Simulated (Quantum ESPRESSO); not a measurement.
Crystal: CaC2.

```xyz
3
Lattice="-1.9343 1.9343 3.2021 1.9343 -1.9343 3.2021 1.9343 1.9343 -3.2021" Properties=species:S:1:pos:R:3 pbc="T T T"
Ca    0.0000    0.0000    0.0000
C     0.0000    0.0000    2.5752
C     0.0000    0.0000    3.8290
```

The cell comes from a database or a generator and needn't be the stable form of this composition.

Program: Quantum ESPRESSO 7.5. Alike in all runs: task dielectric tensor; no spin polarisation; cell as given; k mesh 8 × 8 × 8, shifted; cutoff (eV) 612; smearing fermi-dirac 0.05 eV.

Task: Order these runs on this cell by their pressure, lowest first.
A. level BLYP; potentials or basis GBRV 1.5 PBE
B. level LDA; potentials or basis GBRV 1.5 LDA; form of the LDA correlation PZ81
C. level PBEsol; potentials or basis GBRV 1.5 PBEsol
D. level PBE; potentials or basis GBRV 1.5 PBE

Result: B (-4.3 GPa), C (-1.1 GPa), D (1.2 GPa), A (2.7 GPa).

Caveats: the cell is more than 3 GPa from zero pressure, which shifts response properties (some runs); the potentials were made for another functional, which shifts forces and pressure (some runs).

Run times: 4 timed runs behind this (inputs of 3 atoms) took 10 to 11 min of wall time each, on one thread of Intel Xeon at 2.5 GHz (Skylake/Cascade Lake). The hosts were shared with other jobs, which can slow a run.
